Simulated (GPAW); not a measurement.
Runs of GPAW 26.7.0 on MgSi. Symmetry: P4/mmm, No. 123, tetragonal system. The conventional cell has a = 2.908 Å, b = 2.908 Å, c = 4.103 Å, α = 90.00°, β = 90.00°, γ = 90.00°. Around Si (site symmetry 4/mmm) lie 8 Mg at 2.90 Å and 4 Si at 2.91 Å. Mg (site symmetry 4/mmm) has 8 Si at 2.90 Å and 4 Mg at 2.91 Å as nearest neighbours. The cell comes from a database or a generator and needn't be the stable form of this composition.

| level | gap on the mesh (eV) | pressure (GPa) | relaxed volume (Å³/atom) |
| --- | --- | --- | --- |
| PBEsol+D4 | none | 0.1 | 16.61 |
| PBEsol+D3(BJ) | none | -0.1 | 16.16 |
| PBEsol+D3 | none | 0.0 | 16.49 |
| PBEsol+D3(BJ)+ATM | none | 0.0 | (a) |
| PBEsol | none | 0.0 | (b) |

Alike in all rows: task relaxation of cell and atoms; potentials or basis PAW data sets generated in the run's folder for this functional, pw; no spin polarisation; cell relaxed; k mesh 8 × 8 × 6; cutoff (eV) 800; smearing fermi-dirac 0.05 eV.

**Question.** Fill in the values left out.

**Answer.** (a) 16.28; (b) 16.95.

Caveats: the real-space grid changes only in steps as the cell moves; pairwise dispersion overbinds metals, which lowers pressure and volume (some runs).

A gap of «none» marks a metal or a gap under the smearing width.

Timing: 5 timed runs behind this (inputs of 2 atoms) took 57 to 76 s of wall time each (median 59 s), on one thread of Arm Neoverse V2. For example: PBEsol+D3 cell relaxation, 57 s; PBEsol+D3(BJ) cell relaxation, 58 s; PBEsol+D4 cell relaxation, 59 s; PBEsol cell relaxation, 76 s. The times give a sense of scale, and aren't a controlled comparison. The hosts were shared, so the times are rough.
